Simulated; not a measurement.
Input for the program (plane-wave DFT, PAW):

```yaml
crystal:
  lattice:
    - [2.4591610453, 0.0, 0.0]
    - [-1.2295805226, 2.129186275, 0.0]
    - [0.0, 0.0, 25.9848011825]
  atoms:
    - { symbol: C, position: [0.5833201462, 0.1666402924, 0.288630263] }
    - { symbol: C, position: [0.9166798538, 0.8333597076, 0.288630263] }
    - { symbol: C, position: [0.0833201462, 0.1666402924, 0.4295431061] }
    - { symbol: C, position: [0.4166798538, 0.8333597076, 0.4295431061] }
    - { symbol: C, position: [0.5833201462, 0.1666402924, 0.5704568939] }
    - { symbol: C, position: [0.9166798538, 0.8333597076, 0.5704568939] }
    - { symbol: C, position: [0.0833201462, 0.1666402924, 0.711369737] }
    - { symbol: C, position: [0.4166798538, 0.8333597076, 0.711369737] }
basis:
  ecutwfc: 420
kpoints:
  mp_grid: { grid: [15, 15, 1] }
hamiltonian:
  xc: pbesol
scf:
  occupations: { method: gaussian, width: 0.1 }
  max_iter: 5
output:
  forces: true
  stress: true
  eigenvalues: true
efield:
  axis: 3
  dipole_correction: true
  ramp_width: 0.04
```

Run as
```bash
dft run input.yaml --threads 1 --pin off --max-ram 2560MiB --backend cpu --events-out ev --progress --plain --runs-dir out
```

Level of theory: DFT PBEsol, scalar-relativistic, plane waves, PAW.

Abridged output (final results; tables in files aren't shown):

```
Error: did not converge after 5 iterations: dr2 = 3.81e-6 (threshold 1.00e-7), under the density mixer `msr1`, which `scf.mixing.algorithm: auto` chose by the deck's other keys (type `scf.mixing.algorithm: msr1` to keep it); raise `scf.max_iter`, which need not help a stalled SCF, or adjust the mixing (`scf.mixing`) or, under a smearing, its width (`scf.occupations.width`, in either direction: another width is another result); this SCF holds its density and magnetisation to the symmetry operations that it keeps, and cannot end on a state that breaks one of them: if the state sought breaks one, re-run with `crystal.symmetry.detect: false`, without `crystal.symmetry.time_reversal: true`, on a  ...
```

The run did not converge.

Time: 21 s on 1 thread of Arm Neoverse V1, on a shared host, peak memory 0.39 GiB.